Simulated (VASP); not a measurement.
CeO under changes of volume

One of the cells (15.617 Å³/atom); the others are scaled copies at fixed shape and fractional positions:

```
Ce O
1.0
     0.00000    2.49959    2.49959
     2.49959    0.00000    2.49959
     2.49959    2.49959    0.00000
Ce O
1 1
Cartesian
  0.0000 0.0000 0.0000
  2.4996 2.4996 2.4996
```

The cell comes from a database or a generator and needn't be the stable form of this composition.

```yaml
Program: VASP 6.6.1
Functional: PBE
Potentials_or_basis: VASP PAW PBE potentials, release 64 (Ce, O)
Cutoff: 520 eV
k_mesh: 9 × 9 × 9
Occupations: fermi-dirac, width 0.05 eV
Spin: collinear spin, ferromagnetic start
Starting_moments: "[1.0, 0.0] μB"
```

```tsv
volume (Å³/atom)	energy over the lowest point (meV/atom)	pressure (GPa)
14.392	40.81	12.6
14.699	20.32	8.5
15.005	?	?
15.617	0.00	-1.3
15.923	4.70	-3.9
16.230	14.12	-6.2
```

Task: What does the run at 15.005 Å³/atom give?

Result: Energy over the lowest point 7.14 meV/atom; pressure 4.9 GPa.

Worked out: A Birch-Murnaghan fit of order 3 (a polynomial in V^(-2/3)) to the other rows has its minimum at 15.50 Å³/atom with B0 = V·E''(V) = 146 GPa and B' = 4.4. It gives 7.21 meV/atom at 15.005 Å³/atom, against the run's 7.14, and -dE/dV = 5.1 GPa, against 4.9.

Energies are extrapolated to zero smearing.

Caveats: the magnetic or orbital state may not be the lowest; without U or exact exchange the f levels are misplaced, which can close gaps and shift moments and volumes.

Cost: 6 timed runs behind this (PBE equation of state; inputs of 2 atoms) took 1.8 to 2.1 min of wall time each (median 2 min), on one MPI rank of AMD EPYC 7R43 (Zen 3). Launch command: `mpirun -np 1 vasp_std > vasp.out`. The hosts were shared with other jobs, which can slow a run.
